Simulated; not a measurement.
# YRh: frozen-core PAW against all-electron methods

```xyz
2
Lattice="3.4178 0.0000 0.0000 0.0000 3.4178 0.0000 0.0000 0.0000 3.4178" Properties=species:S:1:pos:R:3 pbc="T T T"
Y     1.7089    1.7089    1.7089
Rh    0.0000    0.0000    0.0000
```

Atoms are numbered in the order listed.

The cell is the one relaxed in the Materials Project (mp-191), not relaxed further here; entries there can be hypothetical.

All numbers are computed: DFT, r2SCAN, PAW with the program's default frozen-core files, scalar-relativistic; DFT, r2SCAN, all-electron PAW with datasets made for the crystal, scalar-relativistic; DFT, r2SCAN, all-electron LAPW, scalar-relativistic.

For PAW: a Γ-centred 12×12×12 k mesh, Fermi–Dirac smearing of 0.08 eV, cutoff 500 eV, no spin polarisation; the PAW files were made with PBE, and the program remakes their frozen cores for this functional. The crystal-made all-electron datasets (AE datasets) take a cutoff of 240 eV at this cell. LAPW targets a basis error of 1 meV/atom. The runs share mesh, smearing and spin set-up. Plane-wave (PAW) pressures include the program's estimate of the Pulay term.

Stress and pressure are positive in compression.

Levels count from the Fermi level.

```json
{"quantity": "pressure (GPa)", "PAW": "-0.12", "AE datasets": "-0.09", "LAPW": "-0.12"}
{"quantity": "highest filled level at M (eV)", "PAW": "-0.665", "AE datasets": "-0.664", "LAPW": "-0.664"}
{"quantity": "lowest empty level at M (eV)", "PAW": "0.308", "AE datasets": "0.309", "LAPW": "0.309"}
{"quantity": "highest filled level at R (eV)", "PAW": "-0.617", "AE datasets": "-0.616", "LAPW": "-0.616"}
```

PAW's pressure differs from the LAPW value by about 0.01 GPa or less. Datasets made for the crystal and LAPW share parts of one code, so their agreement isn't an independent check.

Cost: 3 timed runs behind this (inputs of 2 atoms) needed 20 to 33 s of wall time each, on one thread (processor not recorded). The program was a development build.
